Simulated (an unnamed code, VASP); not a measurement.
Given: the input of a run of the unnamed code on BeTe.

File input.yaml:

```yaml
crystal:
  lattice:
    - [0.0, 2.77, 2.77]
    - [2.77, 0.0, 2.77]
    - [2.77, 2.77, 0.0]
  atoms:
    - { symbol: Te, position: [0.75, 0.75, 0.75] }
    - { symbol: Be, position: [0.0, 0.0, 0.0] }
hamiltonian:
  xc: blyp
  pseudopotentials: { kind: paw }
kpoints:
  mp_grid: { grid: [8, 8, 8] }
scf:
  occupations: { method: fermi_dirac, width: 0.05 }
output:
  forces: true
  stress: true
relax:
  f_tol: 0.01
  max_steps: 40
  cell: { stress_tol: 0.05 }
```

Potentials or basis: unnamed-code PAW.

Command:

```sh
$ dft run input.yaml --threads 2 --pin off --max-ram 5632MiB --backend cpu --events-out ev --progress --plain --runs-dir out
```

Task: Set up the same calculation for VASP 6.6.1. Potentials there: VASP PAW PBE potentials, release 64 (Te, Be).

Result: As run (the cutoff follows the program's own potentials):

Contents of INCAR:

```
SYSTEM = BeTe
  AGGAC = 1.0
  AGGAX = 1.0
  ALDAC = 0.0
  ALDAX = 1.0
  ALGO = Fast
  EDIFF = 1E-7
  EDIFFG = -0.005
  ENCUT = 600
  GGA = B5
  IBRION = 2
  ISIF = 3
  ISMEAR = -1
  LASPH = .True.
  LCHARG = .False.
  LREAL = .False.
  LWAVE = .False.
  NELM = 100
  NSW = 60
  PREC = Accurate
  SIGMA = 0.05
```

The input KPOINTS:

```
k-points
0
Gamma
  8 8 8
  0 0 0
```

The input POSCAR:

```
BeTe
1.0
    0.0000000000      2.7700000000      2.7700000000
    2.7700000000      0.0000000000      2.7700000000
    2.7700000000      2.7700000000      0.0000000000
Te Be
1 1
Direct
    0.7500000000      0.7500000000      0.7500000000
    0.0000000000      0.0000000000      0.0000000000
```

Potentials or basis: VASP PAW PBE potentials, release 64 (Te, Be).

Command:

```sh
$ cat potpaw_PBE.64/Te/POTCAR potpaw_PBE.64/Be/POTCAR > POTCAR
$ mpirun -np 1 vasp_std > vasp.out
```

Both were run:

|  | VASP | unnamed code | unnamed code less VASP |
| --- | --- | --- | --- |
| relaxed volume (Å³/atom) | 23.86 | 23.76 | -0.097 |
| relaxed cell length with the largest relative difference (Å) | 4.071 | 4.066 | -0.0055 |
| energy change over the relaxation (meV/atom) | -55 | -51 | +4.0 |

The two sets of potentials don't hold the same shells in valence.

Caveats: the volume moved by +12 % from the deposited cell, more than functionals usually miss; the PAW data sets were made with another functional, which shifts forces and pressure a little (VASP); the plane-wave basis is chosen anew once the cell has moved, so the energies of steps on either side of that aren't comparable (unnamed code); the PAW data sets come from PBE, with cores solved anew for the run's functional, which leaves a small shift of forces and pressure (unnamed code). A k mesh can miss the band edges. Zero-point motion and thermal expansion aren't in these numbers.

Time and hardware:

|  | unnamed code | VASP |
| --- | --- | --- |
| wall time | 14 s | not given |
| run on | 2 threads | 1 core |
| processor | Intel Xeon at 2.5 GHz (Skylake/Cascade Lake) | AMD EPYC 9R45 (Zen 5) |
| launch command | `dft run input.yaml --threads 2 --pin off --max-ram 5632MiB --backend cpu --events-out ev --progress --plain --runs-dir out` | `mpirun -np 1 vasp_std > vasp.out` |

Each time is that of a single run on a shared host, so it is rough. The unnamed code's time covers its whole relaxation, of 5 steps. The unnamed code was a development build. These times show the scale of the cost.
